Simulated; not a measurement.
## Relaxing Hf3N4

Level of theory: DFT r2SCAN, scalar-relativistic, plane waves, PAW. Cutoff 500 eV, Γ-centred k mesh, Gaussian smearing, no spin polarisation in the final step.

This is the end of a relaxation of cell and atoms.

```yaml
crystal:
  lattice:
    - [0.00000, 4.52116, 4.52116]
    - [4.52116, 0.00000, 4.52116]
    - [4.52116, 4.52116, 0.00000]
  atoms:
    - { symbol: Hf, position: [0.12500, 0.12500, 0.62500] }
    - { symbol: Hf, position: [0.12500, 0.12500, 0.12500] }
    - { symbol: Hf, position: [0.75000, 0.75000, 0.75000] }
    - { symbol: Hf, position: [0.12500, 0.62500, 0.12500] }
    - { symbol: Hf, position: [0.50000, 0.50000, 0.50000] }
    - { symbol: Hf, position: [0.62500, 0.12500, 0.12500] }
    - { symbol: N, position: [0.36726, 0.36726, 0.89822] }
    - { symbol: N, position: [0.36726, 0.89822, 0.36726] }
    - { symbol: N, position: [0.89822, 0.36726, 0.36726] }
    - { symbol: N, position: [0.36726, 0.36726, 0.36726] }
    - { symbol: N, position: [0.88274, 0.88274, 0.88274] }
    - { symbol: N, position: [0.35178, 0.88274, 0.88274] }
    - { symbol: N, position: [0.88274, 0.88274, 0.35178] }
    - { symbol: N, position: [0.88274, 0.35178, 0.88274] }
```

Formation energies are uncorrected and refer to the elements' standard structures at the same level (N₂ as a molecule).

(1) What space group does it have?

(2) What is its formation energy per atom?

(3) Is it a metal?

Results:

(1) Fd-3m (No. 227). Conventional cell: a = 9.042 Å. Hf on Wyckoff site d (4 atoms of the primitive cell) is coordinated by 6 N at 2.19 Å; Hf on Wyckoff site a (2 atoms of the primitive cell) is coordinated by 4 N at 2.08 Å; around N lie 4 Hf at 2.08–2.19 Å.

(2) -1.858 eV/atom.

(3) No, the gap on the 6×6×6 mesh is 1.29 eV.

The final run used a 6×6×6 mesh on its 14-atom cell and 0.02 eV smearing. Spin–orbit coupling is left out.

Cost: 2 runs of about 2.5 core-minutes in all, on Intel Xeon Platinum 8488C (Sapphire Rapids) (shared hosts).